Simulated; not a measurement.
The system is Ta2O5.

```xyz
7
Lattice="3.8414 0.0000 0.0000 0.0000 3.8627 0.0000 -1.8189 0.0000 6.5290" Properties=species:S:1:pos:R:3 pbc="T T T"
Ta    0.9667    0.0000    1.3625
Ta    1.0558    0.0000    5.1665
O     1.0112    0.0000    3.2645
O     2.8771    0.0000    0.8447
O    -0.8547    0.0000    5.6843
O     0.9311    1.9314    1.3167
O     1.0914    1.9314    5.2123
```

The cell comes from a database or a generator and needn't be the stable form of this composition.

Program: an electronic-structure code. Alike in all runs: potentials or basis built-in PAW; no spin polarisation; cell as given; smearing fermi-dirac 0.05 eV. Hardware: 4 threads of Arm Neoverse V2 (shared host).

Problem. Order these runs on this cell by their wall time, lowest first.
A. task band structure; level PBEsol+U; U Ta d U = 8 eV; k mesh 7 × 7 × 4; cutoff (eV) 420; points for each segment of the path 10; hubbard projectors ortho-atomic (the default); double counting fll (the default)
B. task single point; level PBE; k mesh 7 × 7 × 4; cutoff (eV) 250
C. task single point; level PBE; k mesh 13 × 12 × 7; cutoff (eV) 420

Solution. B (1.9 s), A (8.9 s), C (18 s).

Caveats: the cutoff lies under the one recommended for these potentials (some runs).
